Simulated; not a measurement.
**Energy ranking of W structures**

The calculation used an electronic-structure code, DFT r2SCAN, scalar-relativistic, plane waves, PAW. All cells share a 500 eV cutoff and Γ-centred k meshes spaced at most 0.3 Å⁻¹ (0.19 for metals, 2π included).

These are static lattice energies at zero pressure. Larger cells and other orderings weren't all tried, so the list isn't exhaustive. For metals, differences of a few meV/atom aren't resolved. Spin–orbit coupling is left out. No run is spin-polarised.

| # | started from | space group | atoms | V (Å³/atom) | ΔE (meV/atom) | gap on mesh (eV) |
| --- | --- | --- | --- | --- | --- | --- |
| 1 | database cell | Im-3m (No. 229) | 1 | 15.9 | 0 | 0.00 |
| 2 | database cell | Pm-3n (No. 223) | 8 | 16.1 | 111 | 0.00 |
| 3 | indium (bct) type | I4/mmm (No. 139) | 1 | 16.3 | 417 | 0.00 |
| 4 | alpha-mercury type | R-3m (No. 166) | 1 | 16.3 | 464 | 0.00 |
| 5 | dhcp type | P6_3/mmc (No. 194) | 4 | 16.3 | 552 | 0.00 |
| 6 | fcc type | Fm-3m (No. 225) | 1 | 16.2 | 559 | 0.00 |
| 7 | samarium (9R) type | R-3m (No. 166) | 3 | 16.3 | 561 | 0.00 |
| 8 | hcp type | P6_3/mmc (No. 194) | 2 | 16.3 | 574 | 0.00 |
| 9 | omega type | P6/mmm (No. 191) | 3 | 16.3 | 612 | 0.00 |
| 10 | black phosphorus type, changed | Fmmm (No. 69) | 2 | 16.7 | 797 | 0.00 |
| 11 | lonsdaleite type, changed | P6_3/mmc (No. 194) | 4 | 16.8 | 1015 | 0.00 |
| 12 | beta-tin type | I4_1/amd (No. 141) | 2 | 17.3 | 1219 | 0.00 |
| 13 | simple hexagonal type | P6/mmm (No. 191) | 1 | 17.2 | 1256 | 0.00 |
| 14 | alpha-boron type, changed | R-3m (No. 166) | 12 | 19.4 | 1431 | 0.00 |
| 15 | simple cubic type | Pm-3m (No. 221) | 1 | 18.1 | 1554 | 0.00 |
| 16 | graphite type, changed | P6_3/mmc (No. 194) | 4 | 20.0 | 1749 | 0.00 |
| 17 | diamond type | Fd-3m (No. 227) | 2 | 24.3 | 2843 | 0.00 |

The lowest structure: Space group Im-3m (No. 229), cubic, a = 3.169 Å. W has 8 W at 2.74 Å and 6 W at 3.17 Å.

```cif
data_structure
_symmetry_space_group_name_H-M 'Im-3m'
_symmetry_Int_Tables_number 229
_cell_length_a 3.1689
_cell_length_b 3.1689
_cell_length_c 3.1689
_cell_angle_alpha 90.000
_cell_angle_beta 90.000
_cell_angle_gamma 90.000
_cell_volume 31.82
loop_
_atom_site_label
_atom_site_type_symbol
_atom_site_symmetry_multiplicity
_atom_site_Wyckoff_symbol
_atom_site_fract_x
_atom_site_fract_y
_atom_site_fract_z
_atom_site_occupancy
W1 W 2 a 0.00000 0.00000 0.00000 1
```

The second: Space group Pm-3n (No. 223), cubic, a = 5.053 Å. Around W on Wyckoff site c (6 atoms of the primitive cell) lie 2 W at 2.53 Å, 4 W at 2.82 Å and 8 W at 3.09 Å; W on Wyckoff site a (2 atoms of the primitive cell) has 12 W at 2.82 Å.

Cost: 27 of the runs behind this (r2SCAN cell relaxation) took 8.8 s to 74 min of wall time each (median 83 s), on 1 to 4 threads of various AMD EPYC, Arm Neoverse and Intel Xeon processors (where recorded). Some hosts were shared with other jobs. The program was a development build.
